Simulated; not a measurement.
Input and command of a calculation (plane waves; scalar-relativistic PAW potentials unless the input names others):

```yaml
crystal:
  lattice:
    - [2.8999984104, 0.0, 0.0]
    - [-1.4499992052, 2.5114722944, 0.0]
    - [0.0, 0.0, 4.88]
  atoms:
    - { symbol: Au, position: [0.3717938741, 0.6948217366, 0.75] }
    - { symbol: Au, position: [0.6666666667, 0.3333333333, 0.25] }
basis:
  ecutwfc: 420
kpoints:
  mp_grid: { grid: [18, 18, 10] }
hamiltonian:
  xc: pbe
scf:
  occupations: { method: gaussian, width: 0.15 }
  max_iter: 100
output:
  forces: true
  eigenvalues: true
  stress: true
total_charge: 6
```

```bash
dft run input.yaml --threads 1 --pin off --max-ram 2560MiB --backend cpu --events-out ev --progress --plain --runs-dir out
```

Abridged log:
```
Pseudopotentials: kind: paw
Pseudopotential: Au, paw, valence charge 19, recommended cutoff 420 eV (normal)
Functional definition: PBE
Crystal: 2 atoms, lattice volume = 35.542 Å³
Basis set: ecut = 420 eV, 701 PW (Γ), exchange–correlation on 40×40×72 points (8 copies of the dense FFT grid, shifted against one another)
Bands: 20, of which v1, the nominal top of the filled ones, is band 16 counted from 1 (15 counted from 0)
Symmetry: 4 space group operations
Space group: P21/m (ITA 11), of the structure as read, at distance tolerance 3.3e-5 Å
k-points: 984 of 3240
Initial density: superposition of atomic densities (neutral atoms scaled as one to the charged cell's electrons: chi_scale 0, normalization atom), corrected by the library's trained network
Initial wavefunctions: pseudopotential atomic-orbital guess
Functional: x = pbe(κ = 0.804, μ = 0.21951497), c = pbe(β = 0.06672455)
SCF iter   1: F=—  HF=-26435.176033 eV  |F-HF|=—  |Δ(HF+E_count)|=         —  Δρ=5.24e-1  dr2=8.39e1  ethr=1.77e-3  ⟨swp⟩=4.3  Hψ=89220  notcnv=0
SCF iter   2: F=—  HF=-26404.390166 eV  |F-HF|=—  |Δ(HF+E_count)|=    3.08e1  Δρ=2.37e-1  dr2=2.05e1  ethr=1.77e-3  ⟨swp⟩=3.1  Hψ=58997  notcnv=0
SCF iter   3: F=—  HF=-26397.961327 eV  |F-HF|=—  |Δ(HF+E_count)|=    6.43e0  Δρ=5.12e-2  dr2=4.97e-1  ethr=1.77e-3  ⟨swp⟩=4.9  Hψ=146623  notcnv=0  defer=741
automatic band count: the SCF goes on with 24 bands, as 20 were too few: the levels above may hold too much charge
SCF iter   4: F=—  HF=-26398.274089 eV  |F-HF|=—  |Δ(HF+E_count)|=   3.13e-1  Δρ=2.12e-2  dr2=1.60e-1  ethr=1.55e-3  ⟨swp⟩=2.0  Hψ=53669  notcnv=0  defer=1435
SCF iter   5: F=—  HF=-26398.261694 eV  |F-HF|=—  |Δ(HF+E_count)|=   1.24e-2  Δρ=9.55e-3  dr2=4.07e-2  ethr=5.02e-4  ⟨swp⟩=1.0  Hψ=22181  notcnv=0  defer=1435
SCF iter   6: F=—  HF=-26398.260586 eV  |F-HF|=—  |Δ(HF+E_count)|=   1.11e-3  Δρ=3.54e-3  dr2=3.03e-3  ethr=1.27e-4  ⟨swp⟩=2.1  Hψ=28236  notcnv=0  defer=1435
SCF iter   7: F=—  HF=-26398.262227 eV  |F-HF|=—  |Δ(HF+E_count)|=   1.64e-3  Δρ=7.72e-4  dr2=1.95e-4  ethr=9.47e-6  ⟨swp⟩=2.0  Hψ=30376  notcnv=0  defer=1435
SCF iter   8: F=—  HF=-26398.262345 eV  |F-HF|=—  |Δ(HF+E_count)|=   1.18e-4  Δρ=3.39e-4  dr2=4.17e-5  ethr=6.09e-7  ⟨swp⟩=2.0  Hψ=29099  notcnv=0  defer=1435
SCF iter   9: F=—  HF=-26398.262340 eV  |F-HF|=—  |Δ(HF+E_count)|=   4.44e-6  Δρ=1.02e-4  dr2=1.77e-6  ethr=1.30e-7  ⟨swp⟩=2.0  Hψ=29926  notcnv=0  defer=1435
SCF iter  10: F=-26398.262340 eV  HF=-26398.262340 eV  |F-HF|=9.16e-8  |Δ(HF+E_count)|=   8.46e-8  Δρ=1.51e-5  dr2=5.63e-8  ethr=3.13e-10  ⟨swp⟩=8.2  Hψ=112634  notcnv=0
SCF 1 converged in 10 iterations: F = -26398.262340 eV  dr2 = 5.63e-8
SCF converged after 10 iterations
Free energy (F): -26398.262340 eV
Harris-Foulkes:  -26398.262340 eV  (|F-HF|=9.16e-8)
Internal energy: -26398.194365 eV  (E = F + TS)
E sigma→0 (E₀):  -26398.228353 eV
Entropy (-TS):   -0.067975 eV (-33.988 meV/atom)
Fermi energy:    14.773187 eV
--- Forces (eV/Å), atoms counted from 1 ---
  atom   1  Au    -0.09490129    -0.08129090     0.00000000
  atom   2  Au     0.09490129     0.08129090     0.00000000
--- Stress (GPa, compression-positive) ---
      -30.160720      -0.454417       0.000000
       -0.454416     -29.262004       0.000000
        0.000000       0.000000     -38.941687
  P = ⅓ Tr σ = -32.7881 GPa (-327.881 kbar)
```

Q: Find the fault.

A: The fault is a net charge on a solid that should be neutral, 6 electrons a cell too few, offset by a uniform background, so that energy and pressure hang on that convention (total_charge: not typed → 6, the first being the value of the sound run). Setting it back cures it. The run converged all the same, with a total energy on another zero, pressure -32.79 GPa (with the neutralising background of the charged cell), largest force 0.125 eV/Å, no gap on the mesh, so convergence alone doesn't show that an input is right. A reference run from the same start on usual settings converged with pressure 2.00 GPa, largest force 0.037 eV/Å, no gap on the mesh.

Time: 18 s on 1 thread of AMD EPYC 9R45 96-Core Processor (Zen 5), on a shared host, peak memory 1.1 GiB.